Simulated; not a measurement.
Input for the program (plane-wave DFT, PAW):

```yaml
crystal:
  lattice:
    - [5.0830036545, 0.0, -0.0001787488]
    - [0.0, 3.1510559611, 0.0]
    - [-0.0035781509, 0.0, 5.4553981707]
  atoms:
    - { symbol: Al, position: [0.500173095, 0.5, 0.1672992379] }
    - { symbol: Al, position: [0.0006527177, 0.5, 0.8350343124] }
    - { symbol: Al, position: [0.0009449664, 0.0, 0.3314836935] }
    - { symbol: Ga, position: [0.4994078357, 0.0, 0.666220324] }
    - { symbol: "N", position: [0.1100961154, 0.0, 0.6662733439] }
    - { symbol: "N", position: [0.1228290367, 0.5, 0.1671683458] }
    - { symbol: "N", position: [0.6258355402, 0.5, 0.8412341537] }
    - { symbol: "N", position: [0.623659693, 0.0, 0.3252875887] }
basis:
  ecutwfc: 420
kpoints:
  mp_grid: { grid: [6, 8, 4] }
hamiltonian:
  xc: pbe
scf:
  occupations: { method: gaussian, width: 0.02 }
  n_extra_bands: 32
output:
  forces: false
  stress: false
  eigenvalues: true
  optics: { e_range: [0, 14], sigma: 0.1, nscf_kmesh: { grid: [9, 12, 6] } }
checkpoint:
  read: start.run
  write: ck
  compress: false
  write_wavefunctions: false
  write_every: 100000
```

Run as
```bash
dft run input.yaml --threads 2 --pin off --max-ram 5120MiB --backend cpu --events-out ev --progress --plain --runs-dir out
```

Method: DFT PBE, scalar-relativistic, plane waves, PAW.

Abridged output (iterations and final results):

```
SCF iter   1: F=—  HF=-6940.640292 eV  |F-HF|=—  |Δ(HF+E_count)|=         —  Δρ=1.07e-5  dr2=8.76e-8  ethr=4.20e-8  ⟨swp⟩=8.2  Hψ=30823  notcnv=0  defer=5
SCF iter   2: F=—  HF=-6940.640291 eV  |F-HF|=—  |Δ(HF+E_count)|=   1.20e-6  Δρ=6.17e-6  dr2=3.23e-8  ethr=2.09e-10  ⟨swp⟩=1.2  Hψ=3929  notcnv=0  defer=2
SCF iter   3: F=—  HF=-6940.640291 eV  |F-HF|=—  |Δ(HF+E_count)|=   1.68e-8  Δρ=7.59e-7  dr2=7.09e-10  ethr=7.69e-11  ⟨swp⟩=2.6  Hψ=4416  notcnv=0  defer=2
SCF iter   4: F=—  HF=-6940.640291 eV  |F-HF|=—  |Δ(HF+E_count)|=  6.37e-11  Δρ=4.81e-7  dr2=1.97e-10  ethr=1.69e-12  ⟨swp⟩=2.1  Hψ=4384  notcnv=0  defer=2
SCF iter   5: F=—  HF=-6940.640291 eV  |F-HF|=—  |Δ(HF+E_count)|=  1.02e-10  Δρ=1.17e-7  dr2=1.99e-11  ethr=1.00e-12  ⟨swp⟩=2.0  Hψ=3601  notcnv=0  defer=2
SCF iter   6: F=-6940.640291 eV  HF=-6940.640291 eV  |F-HF|=1.82e-12  |Δ(HF+E_count)|=  1.82e-12  Δρ=2.01e-8  dr2=7.71e-13  ethr=1.00e-12  ⟨swp⟩=5.3  Hψ=9711  notcnv=0
SCF 1 converged in 6 iterations: F = -6940.640291 eV  dr2 = 7.71e-13
SCF converged after 6 iterations
Free energy (F): -6940.640291 eV
Harris-Foulkes:  -6940.640291 eV  (|F-HF|=1.82e-12)
Internal energy: -6940.640291 eV  (E = F + TS)
E sigma→0 (E₀):  -6940.640291 eV
Fermi energy:    9.211105 eV
--- Per-component energies (eV) ---
  E_band       = 18.199700
  E_kinetic    = 721.893479
  E_local      = -3184.324901  (includes V_loc(G=0)·N_el)
  E_nonlocal   = 640.158243
  E_hartree    = 1402.114129
  E_xc         = -433.237652
  E_vxc        = -456.649684  (∫ρ·V_xc dr)
  E_paw        = -3905.581165  (= ΣΔE_a)
  E_vpaw       = -507.106026  (= ΣTr[D̂ρ^β])
  E_aug_tail   = 0.000343  (compensation charges beyond the density's cutoff)
  E_ewald      = -2181.662768
  E_smearing   =  0.000000  (= −TS)
--- Band table (eV; the first three rows and the last of 70) ---
  k-point 0: bands = ["-7.6696", "-6.4135", "-6.3653", "-5.4477", "-5.3786", "-5.2969", "-5.2240", "-4.5615", "-4.2327", "1.3601", "1.9991", "3.2262", "4.0746", "5.3709", "5.7006", "6.6284", "6.6697", "6.8124", "7.4418", "7.5193", "7.5239", "10.8983", "13.0158", "13.4253", "13.4675", "15.0319", "17.3146", "17.6775", "17.9943", "18.4375", "18.5193", "18.7828", "19.8069", "20.1133", "20.1324", "20.2628", "21.8225", "22.0421", "22.1737", "22.3147", "22.5490", "24.8333", "24.8609", "25.3729", "25.9042", "26.4782", "26.5423", "28.5136", "29.6177", "29.9211", "30.0978", "30.5414", "30.7577"]
  k-point 1: bands = ["-7.4949", "-6.5775", "-6.3036", "-5.6368", "-5.3789", "-5.2986", "-5.2240", "-4.6193", "-4.2010", "1.6098", "2.5152", "3.3173", "3.7982", "5.5235", "5.7899", "6.3063", "6.4163", "6.5653", "6.8740", "7.4217", "7.4509", "11.7740", "13.3464", "13.7896", "14.1037", "15.0260", "16.8567", "17.1992", "17.6325", "18.3444", "18.7392", "18.9034", "19.4480", "19.5721", "20.1023", "20.2383", "20.7694", "21.5669", "22.0124", "22.0321", "23.9908", "24.7747", "24.7841", "25.6624", "26.2095", "26.3567", "28.0638", "29.0641", "29.3209", "29.5172", "30.3512", "31.1448", "31.2662"]
  k-point 2: bands = ["-7.1204", "-6.9399", "-6.2716", "-5.7903", "-5.3791", "-5.3026", "-5.2241", "-4.5997", "-4.2491", "2.1562", "2.4376", "3.8603", "4.1698", "4.8550", "5.2710", "5.8675", "6.0038", "6.9729", "6.9901", "7.1308", "7.3332", "12.9081", "13.2275", "14.4380", "14.8616", "15.3366", "15.6439", "16.5703", "17.3743", "18.8014", "18.8227", "18.9995", "19.1019", "19.1394", "19.2885", "20.6131", "20.6892", "21.2431", "21.6402", "22.2797", "23.0797", "24.2606", "24.5114", "26.9162", "27.3165", "28.6710", "28.7912", "28.8658", "29.2468", "29.5912", "30.6474", "30.8740", "30.9668"]
  k-point 69: bands = ["-6.5624", "-6.1135", "-5.9261", "-5.3731", "-5.2801", "-5.2519", "-4.7413", "-4.5802", "-4.0598", "1.2558", "1.9555", "1.9986", "2.1385", "5.9447", "5.9488", "5.9611", "5.9972", "6.0468", "6.1256", "6.1625", "6.3801", "12.2152", "12.6624", "12.6929", "12.7463", "15.2043", "16.4245", "16.4686", "16.9928", "18.1011", "18.8483", "18.9097", "18.9405", "20.2826", "20.2840", "20.4216", "20.5827", "23.1368", "23.2429", "23.6608", "23.7730", "27.0466", "27.1715", "27.8283", "28.7183", "29.3092", "29.3161", "29.6758", "29.8848", "30.8734", "30.9509", "31.5694", "31.7308"]
```

The run converged.

Time: 13 min on 2 threads of Intel(R) Xeon(R) Processor @ 2.50GHz (Skylake/Cascade Lake), with other jobs on the host, peak memory 2.7 GiB.

The run starts from the saved density of an earlier one, so iterations and time are fewer than from atoms.